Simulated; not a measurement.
All cells below were computed with PBEsol (plane-wave PAW, no spin polarisation, atoms fixed as given).

Task: Rank them by pressure, from most stretched to most compressed.
A.
Ti3Ga (420 eV, 4×4×4 mesh on the cell that ran, as a rule the primitive one, fermi-dirac 0.0795 eV)
```cif
data_structure
_symmetry_space_group_name_H-M 'P 1'
_symmetry_Int_Tables_number 1
_cell_length_a 5.7579
_cell_length_b 5.7156
_cell_length_c 4.7587
_cell_angle_alpha 89.756
_cell_angle_beta 89.524
_cell_angle_gamma 119.803
_cell_volume 135.89
loop_
_atom_site_label
_atom_site_type_symbol
_atom_site_fract_x
_atom_site_fract_y
_atom_site_fract_z
_atom_site_occupancy
Ga1 Ga 0.33392 0.66168 0.25564 1
Ga2 Ga 0.65268 0.33367 0.75030 1
Ti1 Ti 0.82856 0.67082 0.25088 1
Ti2 Ti 0.17369 0.84035 0.74658 1
Ti3 Ti 0.35278 0.17748 0.25772 1
Ti4 Ti 0.15718 0.32785 0.74293 1
Ti5 Ti 0.83377 0.16693 0.23706 1
Ti6 Ti 0.66613 0.83936 0.75568 1
```
B.
YTeAs (420 eV, 8×8×8 mesh on the cell that ran, as a rule the primitive one, fermi-dirac 0.1 eV)
```cif
data_structure
_symmetry_space_group_name_H-M 'I4/mmm'
_symmetry_Int_Tables_number 139
_cell_length_a 4.2054
_cell_length_b 4.2054
_cell_length_c 17.4947
_cell_angle_alpha 90.000
_cell_angle_beta 90.000
_cell_angle_gamma 90.000
_cell_volume 309.40
loop_
_atom_site_label
_atom_site_type_symbol
_atom_site_symmetry_multiplicity
_atom_site_Wyckoff_symbol
_atom_site_fract_x
_atom_site_fract_y
_atom_site_fract_z
_atom_site_occupancy
As1 As 4 c 0.00000 0.50000 0.00000 1
Te1 Te 4 e 0.50000 0.50000 0.81450 1
Y1 Y 4 e 0.50000 0.50000 0.61950 1
```
C.
ZrTiSe4 (420 eV, 6×9×5 mesh on the cell that ran, as a rule the primitive one, fermi-dirac 0.1 eV)
```
Se Ti Zr
1.0
     6.17046    0.00000    0.00000
     0.00000    3.71138    0.00000
     0.00000    0.00000    6.27161
Se Ti Zr
4 1 1
Cartesian
  1.5426 0.0000 2.0696
  4.6278 0.0000 4.2020
  1.5426 1.8557 5.2054
  4.6278 1.8557 1.0662
  0.0000 0.0000 0.0000
  0.0000 1.8557 3.1358
```

Result: A (-8.1 GPa), B (-4.0 GPa), C (-0.9 GPa).

Origins: Ti3Ga, a strained cell with displaced atoms; ZrTiSe4, a database entry at a rescaled volume; YTeAs, a known structure type with other elements, at an estimated volume. Caveats for one or more cells: the k mesh is coarse if the cell is a metal.

Cost: 3 timed runs behind this (inputs of 6 to 8 atoms) needed 13 to 58 s of wall time each, on one thread (processor not recorded). The program was a development build.
